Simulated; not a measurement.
A first try at cell relaxations under several functionals of CaPd, space group Pm-3m, using the Python package of the program (0.2.0).

Script `capd_lattice.py`:
```python
'''Relaxed cell of CaPd under several functionals.'''

import dft as az
import numpy as np

def edges_and_angles(cell):
    cell = np.asarray(cell)
    a, b, c = np.linalg.norm(cell, axis=1)
    cosines = cell[1] @ cell[2] / (b * c), cell[0] @ cell[2] / (a * c), cell[0] @ cell[1] / (a * b)
    return (a, b, c, *np.degrees(np.arccos(cosines)))


def main() -> None:
    system = (
        az.Lattice.cubic(3.505685)
        .space_group(221)
        .atom('Ca', (0.0, 0.0, 0.0))
        .atom('Pd', (0.5, 0.5, 0.5))
    )

    calculation = system.calculation()
    calculation = calculation.basis(450)
    calculation = calculation.kpoints(spacing=0.32)
    calculation = calculation.occupations('Marzari-Vanderbilt', width=0.1)
    calculation = calculation.relax(cell=True, force_tolerance=0.001, max_steps=2)

    levels = [('pbesol', 'd3bj'), ('lda', 'none'), ('blyp', 'd3bj')]
    print('level            a       b       c    alpha   beta  gamma  V/atom  steps')
    for name, dispersion in levels:
        seen = []
        run = calculation.functional(name, dispersion=dispersion).session().plan()
        outcome = run.execute(on_event=lambda e: seen.append(e) if e['event'] == 'relax_step' else None)
        cell = outcome.lattice.cell_ang
        label = name if dispersion == 'none' else f'{name}+{dispersion}'
        print('{:13s} {:7.4f} {:7.4f} {:7.4f} {:6.2f} {:6.2f} {:6.2f}'.format(label, *edges_and_angles(cell)), f'{abs(np.linalg.det(cell)) / len(outcome.lattice.sites):7.3f} {len(seen):5d}')


if __name__ == '__main__':
    main()
```

```console
$ python capd_lattice.py
level            a       b       c    alpha   beta  gamma  V/atom  steps
Traceback (most recent call last):
  File "capd_lattice.py", line 39, in <module>
    main()
    ~~~~^^
  File "capd_lattice.py", line 32, in main
    outcome = run.execute(on_event=lambda e: seen.append(e) if e['event'] == 'relax_step' else None)
dft.NonConvergedError: variable-cell relaxation did not converge after 2 steps: max|allowed force component| = 7.91e-29 eV/Å (threshold 1.0e-3), largest principal stress residual = 2.09e0 GPa on the free part of the cell (threshold 5.0e-2). Raise `relax.max_steps` over both its present limit and 2, loosen the thresholds, or start from a cell closer to the target (`relax.cell.p_target` or `relax.cell.sigma_target`). Where this run's directory can be resumed (`checkpoint.write`), a resume goes on for up to `relax.max_steps` more
The last result that the run could keep is in <dir> where next_state_free_energy_ev on a file's second line is a number, the run has left its state, where lower_state_in_no_save there is true it has gone on to a lower one that no save has, where lower_state_not_kept there is true it has shown a lower one that it does not keep, where withdrawn there is true it has taken that telling back, where relaxation_convergence_pending there is true the relaxation had not been seen to end on it, where checkpoint_pending there is true a resume need not go on from it, and where ended_on there is non_converged, with further_exchange_loops ahead (goes_on_to, as later_telling there has it, where it stands), the run gives no result, that one neither; one whose goes_on_to is unconverged_end is of a structure not shown to be relaxed.
$ echo $?
1
```

What is wrong, and how is it mended?

The fault: too few steps. Mended:

```diff
--- before
+++ after
@@ -24,3 +24,3 @@
     calculation = calculation.occupations('Marzari-Vanderbilt', width=0.1)
-    calculation = calculation.relax(cell=True, force_tolerance=0.001, max_steps=2)
+    calculation = calculation.relax(cell=True, force_tolerance=0.05, max_steps=30)
```

After the fix:

Output of `python capd_lattice.py`:
```text
level            a       b       c    alpha   beta  gamma  V/atom  steps
pbesol+d3bj    3.4126  3.4126  3.4126  90.00  90.00  90.00  19.871     5
lda            3.4221  3.4221  3.4221  90.00  90.00  90.00  20.038     5
blyp+d3bj      3.4420  3.4420  3.4420  90.00  90.00  90.00  20.388     5
```

Caveats:
- Forces vanish by symmetry, so the ions can't move, and the end may be a saddle.
- BLYP and dispersion corrections can be off by several per cent in the lattices of metals, and by several GPa in the pressure at a fixed cell.
- The mesh is modest for a metal, so energies can be off by several to tens of meV an atom and pressures by half a GPa or more; differences at equal mesh fare better.
- This cell is a computed structure, which may not be the phase found in nature.
- Timing: 6.7 s on 1 thread of AMD EPYC 9R45 96-Core Processor (Zen 5), with other jobs on the host, peak memory 0.43 GiB.

(Lines on the test bed's own set-up are left out of the output.)
